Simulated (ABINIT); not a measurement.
# PtSeS (P3m1) in ABINIT: reference runs

Aim: a first look at PtSeS with PBE, on the cell as given.

All numbers are computed with ABINIT 10.8.3 (patched build); they aren't measurements. Logs are shortened: lines on timing, memory, paths and dates and some standing lists are left out, and cuts for length are marked. The log counts tension as positive stress, the text compression.

## (1) Starting point

Symmetry: P3m1, No. 156, trigonal system. The conventional cell has a = 3.682 Å, b = 3.682 Å, c = 5.426 Å, α = 90.00°, β = 90.00°, γ = 120.00°. Around Pt (site symmetry 3m) lie 3 S at 2.44 Å and 3 Se at 2.51 Å. Around Se (site symmetry 3m) lie 3 Pt at 2.51 Å. Around S (site symmetry 3m) lie 3 Pt at 2.44 Å.

The cell comes from a database or a generator and needn't be the stable form of this composition.

## (2) Single point, PBE

run.abi

```
# Pseudopotentials
pp_dirpath "./"
pseudos "Pt.GGA_PBE-JTH.xml, Se.GGA_PBE-JTH.xml, S.GGA_PBE-JTH.xml"

# Structure
acell 6.9588850841 6.9588850842 10.2543720481
rprim
     1.0000000000     0.0000000000     0.0000000000
    -0.5000000000     0.8660254038     0.0000000000
     0.0000000000     0.0000000000     1.0000000000
ntypat 3
znucl 78 34 16
natom 3
typat 1 2 3
xred
     0.3333333333     0.6666666667     0.0080690000
     0.0000000000     0.0000000000     0.7616700000
     0.6666666667     0.3333333333     0.2302610000

# Plane-wave basis
ecut 20.0
pawecutdg 40.0
pawxcdev 0

# k points
kptopt 1
ngkpt 8 8 5
nshiftk 1
shiftk 0.0 0.0 0.0

# Exchange and correlation
ixc 11

# Bands and occupations
nband 15
occopt 3
tsmear 0.00183747

# SCF cycle
nstep 100
tolvrs 1.0e-9

# Output
iomode 3
prtwf 0
prteig 0
prtebands 0
prtden 1
prtvha 1
prtvclmb 1
prtpot 1
```

Potentials or basis: JTH PAW PBE v2.0.

Command:

```sh
$ abinit run.abi > log 2>&1
```

run.abo:

```text
.Version 10.8.3 of ABINIT
 Symmetries : space group P3 m 1 (#156); Bravais hP (primitive hexag.)
================================================================================
 Values of the parameters that define the memory need of the present run
     intxc =       0    ionmov =       0      iscf =      17    lmnmax =      18
     lnmax =       6     mgfft =      45  mpssoang =       3    mqgrid =    3001
     natom =       3  nloc_mem =       2    nspden =       1   nspinor =       1
    nsppol =       1      nsym =       6    n1xccc =       1    ntypat =       3
    occopt =       3   xclevel =       2
       mpw =        1852          nfft =       40500          nkpt =          40
 PAW method is used; the additional fine FFT grid is defined by:
   mgfftf=        60    nfftf =     96000
================================================================================
================================================================================

--------------------------------------------------------------------------------
------------- Echo of variables that govern the present computation ------------
--------------------------------------------------------------------------------
 -outvars: echo values of preprocessed input variables --------
            acell      6.9588850841E+00  6.9588850842E+00  1.0254372048E+01 Bohr
              amu      1.95080000E+02  7.89600000E+01  3.20660000E+01
             ecut      2.00000000E+01 Hartree
              ixc          11
         kptrlatt        8    0    0      0    8    0      0    0    5
          kptrlen      5.12718602E+01
            natom           3
            nband          15
            ngfft          30      30      45
          ngfftdg          40      40      60
             nkpt          40
            nstep         100
             nsym           6
           ntypat           3
           occopt           3
        pawecutdg      4.00000000E+01 Hartree
         pawxcdev           0
        prtebands           0
           prteig           0
           prtpot           1
         prtvclmb           1
           prtvha           1
            prtwf           0
            rprim      1.0000000000E+00  0.0000000000E+00  0.0000000000E+00
                      -5.0000000000E-01  8.6602540380E-01  0.0000000000E+00
                       0.0000000000E+00  0.0000000000E+00  1.0000000000E+00
          spgroup         156
           tolvrs      1.00000000E-09
           tsmear      1.83747000E-03 Hartree
            typat      1  2  3
           useylm           1
           xangst     -2.0176363119E-10  2.1260827809E+00  4.3785460190E-02
                      -1.8412438952E-10  1.0630402981E-10  4.1331108518E+00
                       1.8412416985E+00  1.0630413905E+00  1.2494836843E+00
            xcart     -3.8127800512E-10  4.0177141769E+00  8.2742528056E-02
                      -3.4794466929E-10  2.0088550243E-10  7.8104475579E+00
                       3.4794425417E+00  2.0088570885E+00  2.3611819622E+00
             xred      3.3333333330E-01  6.6666666670E-01  8.0690000000E-03
                      -3.3333410106E-11  3.3333299084E-11  7.6167000000E-01
                       6.6666666663E-01  3.3333333337E-01  2.3026100000E-01
            znucl       78.00000   34.00000   16.00000

================================================================================

 chkinp: Checking input parameters for consistency.

================================================================================
== DATASET  1 ==================================================================

--- !DatasetInfo
iteration_state: {dtset: 1, }
dimensions: {natom: 3, nkpt: 40, mband: 15, nsppol: 1, nspinor: 1, nspden: 1, mpw: 1852, }
cutoff_energies: {ecut:  20.0, pawecutdg:  40.0, }
electrons: {nelect:   2.20000000E+01, charge:   0.00000000E+00, occopt:   3.00000000E+00, tsmear:   1.83747000E-03, }
meta: {optdriver: 0, ionmov: 0, optcell: 0, iscf: 17, paral_kgb: 0, }
...

 Exchange-correlation functional for the present dataset will be:
  GGA: Perdew-Burke-Ernzerhof functional - ixc=11
  J.P.Perdew, K.Burke, M.Ernzerhof, PRL 77, 3865 (1996)

 Real(R)+Recip(G) space primitive vectors, cartesian coordinates (Bohr,Bohr^-1):
 R(1)=  6.9588851  0.0000000  0.0000000  G(1)=  0.1437012  0.0829659  0.0000000
 R(2)= -3.4794425  6.0265713  0.0000000  G(2)=  0.0000000  0.1659318  0.0000000
 R(3)=  0.0000000  0.0000000 10.2543720  G(3)=  0.0000000  0.0000000  0.0975194
 Unit cell volume ucvol=  4.3005008E+02 bohr^3
 Angles (23,13,12)=  9.00000000E+01  9.00000000E+01  1.20000000E+02 degrees

 Coarse grid specifications (used for wave-functions):

[... 77 lines left out ...]
- [ -3.4794425,   6.0265713,   0.0000000, ]
- [  0.0000000,   0.0000000,  10.2543720, ]
lattice_lengths: [   6.95889,    6.95889,   10.25437, ]
lattice_angles: [ 90.000,  90.000, 120.000, ] # degrees, (23, 13, 12)
lattice_volume:   4.3005008E+02
convergence: {deltae:  7.697E-11, res2:  6.912E-10, residm:  3.013E-06, diffor: null, }
etotal    :  -4.69625476E+01
entropy   :   0.00000000E+00
fermie    :   1.54646440E-01
cartesian_stress_tensor: # hartree/bohr^3
- [  7.76970369E-06,   6.55188969E-14,   0.00000000E+00, ]
- [  6.55188969E-14,   7.76970318E-06,   0.00000000E+00, ]
- [  0.00000000E+00,   0.00000000E+00,   3.08389755E-06, ]
pressure_GPa:  -1.8264E-01
xred      :
- [  3.3333E-01,   6.6667E-01,   8.0690E-03, Pt]
- [ -3.3333E-11,   3.3333E-11,   7.6167E-01, Se]
- [  6.6667E-01,   3.3333E-01,   2.3026E-01,  S]
cartesian_forces: # hartree/bohr
- [ -2.06366025E-28,  -3.57436440E-28,   2.94526947E-04, ]
- [  4.12732050E-28,   3.42423535E-39,   2.06415000E-03, ]
- [ -2.06366025E-28,   3.57436440E-28,  -2.35867694E-03, ]
force_length_stats: {min:   2.94526947E-04, max:   2.35867694E-03, mean:   1.57245130E-03, }
...

 Integrated electronic density in atomic spheres:
 ------------------------------------------------
 Atom  Sphere_radius  Integrated_density
    1        2.51622          8.64533766
    2        2.21132          3.90410601
    3        1.90380          3.51503436

================================================================================

 ----iterations are completed or convergence reached----

 Mean square residual over all n,k,spin=   10.298E-09; max=  30.125E-07
 reduced coordinates (array xred) for    3 atoms
       0.333333333300      0.666666666700      0.008069000000
      -0.000000000033      0.000000000033      0.761670000000
       0.666666666633      0.333333333367      0.230261000000
 rms dE/dt=  1.0772E-02; max dE/dt=  2.5041E-02; dE/dt below (all hartree)
    1       0.000000000000      0.000000000000     -0.002166245895
    2      -0.000000000000      0.000000000000     -0.020312619045
    3       0.000000000000     -0.000000000000      0.025040693919

 cartesian coordinates (angstrom) at end:
    1     -0.00000000020176     2.12608278089271     0.04378546019010
    2     -0.00000000018412     0.00000000010630     4.13311085177719
    3      1.84124169845720     1.06304139049951     1.24948368432664

 cartesian forces (hartree/bohr) at end:
    1     -0.00000000000000    -0.00000000000000     0.00029452694652
    2      0.00000000000000     0.00000000000000     0.00206414999754
    3     -0.00000000000000     0.00000000000000    -0.00235867694406
 frms,max,avg= 1.0493817E-03 2.3586769E-03   0.000E+00  0.000E+00 -8.328E-05 h/b

 cartesian forces (eV/Angstrom) at end:
    1     -0.00000000000000    -0.00000000000000     0.01514518452766
    2      0.00000000000000     0.00000000000000     0.10614286052675
    3     -0.00000000000000     0.00000000000000    -0.12128804505442
 frms,max,avg= 5.3961379E-02 1.2128805E-01   0.000E+00  0.000E+00 -4.282E-03 e/A
 length scales=  6.958885084100  6.958885084200 10.254372048100 bohr
              =  3.682483397300  3.682483397353  5.426379996294 angstroms
 Fermi (or HOMO) energy (hartree) =   0.15465   Average Vxc (hartree)=  -0.36842
 Eigenvalues (hartree) for nkpt=  40  k points:
 kpt#   1, nband= 15, wtk=  0.00313, kpt=  0.0000  0.0000  0.0000 (reduced coord)
  -0.39827   -0.31169   -0.08630   -0.07280   -0.07280    0.01673    0.01673    0.07004
   0.11521    0.11521    0.14671    0.21894    0.21894    0.30772    0.32042
      occupation numbers for kpt#   1
   2.00000    2.00000    2.00000    2.00000    2.00000    2.00000    2.00000    2.00000
   2.00000    2.00000    1.97373    0.00000    0.00000    0.00000    0.00000
 prteigrs : prtvol=0 or 1, do not print more k-points.

--- !EnergyTerms
iteration_state     : {dtset: 1, }
comment             : Components of total free energy in Hartree
kinetic             :  1.57704629329763E+01
hartree             :  1.01710864945401E+01
xc                  : -1.28927559748915E+01
Ewald energy        : -4.07631085269255E+01
psp_core            :  3.39283108286017E+00
local_psp           : -3.07328449895627E+01
PAW spherical_terms :  8.09180185828701E+00
internal            : -4.69625271227162E+01
'-kT*entropy'       : -6.75773903984192E-06
total_energy        : -4.69625338804552E+01
total_energy_eV     : -1.27791564851104E+03
...

--- !EnergyTermsDC
iteration_state     : {dtset: 1, }
comment             : '"Double-counting" decomposition of free energy'
band_energy         : -1.16449227215375E+00
Ewald energy        : -4.07631085269255E+01
psp_core            :  3.39283108286017E+00
xc_dc               : -1.23445327034432E+01
PAW spherical_terms :  3.91676156722641E+00
internal            : -4.69625408524360E+01
'-kT*entropy'       : -6.75773903984192E-06
total_energy_dc     : -4.69625476101750E+01
total_energy_dc_eV  : -1.27791602211574E+03
...

--- !EnergyTermsWithPAWCore
iteration_state     : {dtset: 1, }
comment             : 'Components of total free energy, including PAW core contributions'
Total energy        : -2.12430665906606E+04
Total energy DC     : -2.12430666043903E+04
Total energy (eV)   : -5.78053290047560E+05
Total energy DC (eV): -5.78053290421165E+05
...

 Cartesian components of stress tensor (hartree/bohr^3)
  sigma(1 1)=  7.76970369E-06  sigma(3 2)=  0.00000000E+00
  sigma(2 2)=  7.76970318E-06  sigma(3 1)=  0.00000000E+00
  sigma(3 3)=  3.08389755E-06  sigma(2 1)=  6.55188969E-14

-Cartesian components of stress tensor (GPa)         [Pressure= -1.8264E-01 GPa]
- sigma(1 1)=  2.28592575E-01  sigma(3 2)=  0.00000000E+00
- sigma(2 2)=  2.28592560E-01  sigma(3 1)=  0.00000000E+00
- sigma(3 3)=  9.07313985E-02  sigma(2 1)=  1.92763250E-09

== END DATASET(S) ==============================================================
================================================================================

 -outvars: echo values of variables after computation  --------
            acell      6.9588850841E+00  6.9588850842E+00  1.0254372048E+01 Bohr
           etotal     -4.6962547610E+01
            fcart     -2.0636602487E-28 -3.5743644003E-28  2.9452694652E-04
                       4.1273204974E-28  3.4242353482E-39  2.0641499975E-03
                      -2.0636602487E-28  3.5743644002E-28 -2.3586769441E-03
            rprim      1.0000000000E+00  0.0000000000E+00  0.0000000000E+00
                      -5.0000000000E-01  8.6602540380E-01  0.0000000000E+00
                       0.0000000000E+00  0.0000000000E+00  1.0000000000E+00
           strten      7.7697036858E-06  7.7697031750E-06  3.0838975541E-06
                       0.0000000000E+00  0.0000000000E+00  6.5518896879E-14
           xangst     -2.0176363119E-10  2.1260827809E+00  4.3785460190E-02
                      -1.8412438952E-10  1.0630402981E-10  4.1331108518E+00
                       1.8412416985E+00  1.0630413905E+00  1.2494836843E+00
             xred      3.3333333330E-01  6.6666666670E-01  8.0690000000E-03
                      -3.3333410106E-11  3.3333299084E-11  7.6167000000E-01
                       6.6666666663E-01  3.3333333337E-01  2.3026100000E-01
 Calculation completed.
```

Wall time 65 s (1 thread of Arm Neoverse V1, shared host); peak memory 0.15 GiB.

What came out:

```yaml
Free_energy: -1277.9160 eV
Pressure: -0.2 GPa
Largest_force: 0.121 eV/Å
Band_gap_on_the_k_mesh: 0.50 eV, indirect (least direct gap 0.82 eV)
Valence_electrons_inside_the_program's_atomic_spheres: Pt 8.65; Se 3.90; S 3.52
```

Forces on the atoms (eV/Å):
```
Pt   0.000  0.000  0.015
Se   0.000  0.000  0.106
S    0.000  0.000 -0.121
```

Caveat: spin-orbit coupling is left out, which moves the levels of the heavy elements; an odd mesh through Γ misses points on the zone boundary, where band edges often lie; this functional lacks dispersion, which binds the layers, so the pressure and a relaxed spacing across them are unreliable.
